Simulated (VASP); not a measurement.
Here is a VASP 6.6.1 calculation.

Contents of INCAR:

```
SYSTEM = NbRu
  ALGO = Normal
  BPARAM = 10.0
  CPARAM = 0.0093
  EDIFF = 1E-6
  EDIFFG = -0.005
  ENCUT = 520
  GGA = PE
  IBRION = 2
  ISIF = 2
  ISMEAR = 1
  IVDW_NL = 2
  LASPH = .True.
  LCHARG = .False.
  LDAU = .True.
  LDAUJ = 0.5 0.5
  LDAUL = 2 2
  LDAUPRINT = 1
  LDAUTYPE = 2
  LDAUU = 3 7
  LMAXMIX = 4
  LREAL = .False.
  LUSE_VDW = .True.
  LWAVE = .False.
  NELM = 80
  NSW = 60
  POTIM = 0.8
  PREC = Accurate
  SIGMA = 0.1
```

File KPOINTS:

```
k-points
0
Gamma
  8 8 8
  0 0 0
```

File POSCAR:

```
NbRu
1.0
    3.0511761650      0.0000000000      0.0000000000
    0.0000000000      3.0511761650      0.0000000000
    0.0000000000      0.0000000000      3.0511761650
Ru Nb
1 1
Cartesian
    1.5255880825      1.5255880825      1.5255880825
    0.0000000000      0.0000000000      0.0000000000
```

Potentials or basis: VASP PAW PBE potentials, release 64 (Ru_pv, Nb_sv).

Run with:

```console
$ cat potpaw_PBE.64/Ru_pv/POTCAR potpaw_PBE.64/Nb_sv/POTCAR > POTCAR
$ mpirun -np 1 vasp_std > vasp.out
```

**Question.** What does it give for the band gap on the k mesh?

**Answer.** None (metal or under the smearing width).

Final structure:
```cif
data_structure
_symmetry_space_group_name_H-M 'P 1'
_symmetry_Int_Tables_number 1
_cell_length_a 3.0512
_cell_length_b 3.0512
_cell_length_c 3.0512
_cell_angle_alpha 90.000
_cell_angle_beta 90.000
_cell_angle_gamma 90.000
_cell_volume 28.41
loop_
_atom_site_label
_atom_site_type_symbol
_atom_site_fract_x
_atom_site_fract_y
_atom_site_fract_z
_atom_site_occupancy
Ru1 Ru 0.50000 0.50000 0.50000 1
Nb1 Nb 0.00000 0.00000 0.00000 1
```

Caveat: the relaxation stopped at its first step, so nothing moved; U without spin polarisation on a metal has little footing; the U is typed as a test and isn't derived for this compound.

The VASP run behind this (2 atoms in its input) needed 29 s on one MPI rank of Intel Xeon Platinum 8488C (Sapphire Rapids). The host was shared, so the time is rough.
